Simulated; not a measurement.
Computed with DFT PBE, scalar-relativistic, plane waves, PAW. Settings: cutoff 420 eV, Γ-centred meshes spaced at most about 0.3 Å⁻¹ (2π included), Gaussian smearing. No spin polarisation.

Temperature and zero-point effects are left out.

Compare these two cells of MgI2, each relaxed at this level.

A.

```
CELL_PARAMETERS angstrom
4.20763 0.00000 0.00000
-2.10382 3.64392 0.00000
0.00000 0.00000 7.87390
ATOMIC_POSITIONS crystal
Mg 0.00000 0.00000 0.00000
I 0.33333 0.66667 0.78755
I 0.66667 0.33333 0.21245
```

B.

```
CELL_PARAMETERS angstrom
4.39832 0.00000 0.00000
0.00000 4.39832 0.00000
0.00000 0.00000 7.35030
ATOMIC_POSITIONS crystal
Mg 0.00000 0.00000 0.50000
I 0.00000 0.50000 0.27106
I 0.50000 0.00000 0.72894
```

Problem. Which is lower in energy, and by how much?

Solution. A is lower, by 40 meV/atom. A has the cadmium iodide type, space group P-3m1 (No. 164), 40.2 Å³/atom and a gap of 3.63 eV on its mesh; B has space group P-4m2 (No. 115), 47.4 Å³/atom and a gap of 3.28 eV. Counting I atoms around Mg (those within 1.25 times the shortest such distance or 1.15 times the sum of covalent radii), A has Mg 6 and B has Mg 4. Origin: A, reached from a measured cell (COD), among other starts; B, invented, then shaken at random and relaxed again. Shaken at random and relaxed again, B came back. Checks on B: phonons real on a 2×2×1 q mesh, imaginary between its points (to 15i cm⁻¹, which can come from the interpolation).

Weakly bound directions are ill-defined at this level, which has no dispersion term (P-3m1, P-4m2), and this can change margins and order among such cells. These runs have no spin–orbit coupling, which can matter for I. Kohn–Sham gaps at this level usually fall short of measured ones. The missing spin–orbit coupling can work the other way here. Cells without such a test can be saddle points.
